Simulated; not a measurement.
Set up this calculation, as the native input.

```
Task                : density of states
Functional          : PBEsol
Potentials or basis : built-in PAW
Cutoff              : 420 eV (not typed: the program's choice for these potentials)
k mesh              : 8 × 8 × 8
Occupations         : fermi-dirac, width 0.05 eV
Spin                : no spin polarisation
```

Zr2CN:

```
CELL_PARAMETERS angstrom
1.64498 0.94973 5.37262
-1.64498 0.94973 5.37262
0.00000 -1.89946 5.37262
ATOMIC_POSITIONS crystal
Zr 0.25093 0.25093 0.25093
Zr 0.74907 0.74907 0.74907
N 0.50000 0.50000 0.50000
C 0.00000 0.00000 0.00000
```

The cell comes from a database or a generator and needn't be the stable form of this composition.

The input as run:

input.yaml

```yaml
crystal:
  lattice:
    - [1.644982798, 0.9497312612, 5.3726182906]
    - [-1.644982798, 0.9497312612, 5.3726182906]
    - [0.0, -1.8994625224, 5.3726182906]
  atoms:
    - { symbol: Zr, position: [0.25093274, 0.25093274, 0.25093274] }
    - { symbol: Zr, position: [0.74906726, 0.74906726, 0.74906726] }
    - { symbol: "N", position: [0.5, 0.5, 0.5] }
    - { symbol: C, position: [0.0, 0.0, 0.0] }
hamiltonian:
  xc: pbesol
  pseudopotentials: { kind: paw }
kpoints:
  mp_grid: { grid: [8, 8, 8] }
scf:
  occupations: { method: fermi_dirac, width: 0.05 }
  n_extra_bands: 10
output:
  forces: true
  stress: true
  eigenvalues: true
  dos: { projected: false, de: 0.05, nscf_kmesh: { grid: [12, 12, 12] } }
```

Potentials or basis: built-in PAW.

Command:

```sh
$ dft run input.yaml --threads 2 --pin off --max-ram 5632MiB --backend cpu --events-out ev --progress --plain --runs-dir out
```

It gave:

- Pressure: -6.0 GPa
- Largest force: 0.074 eV/Å
- Band gap on the k mesh: none (metal or under the smearing width)
- Density of states at the Fermi level: 1.06 states/eV per cell

Caveat: the PAW data sets come from PBE, with cores solved anew for the run's functional, which leaves a small shift of forces and pressure; the density of states is complete only up to the lowest level of the last band computed.

It took 6.3 s on 2 threads of AMD EPYC 7R43 64-Core Processor (Zen 3), on a shared host, peak memory 0.42 GiB.
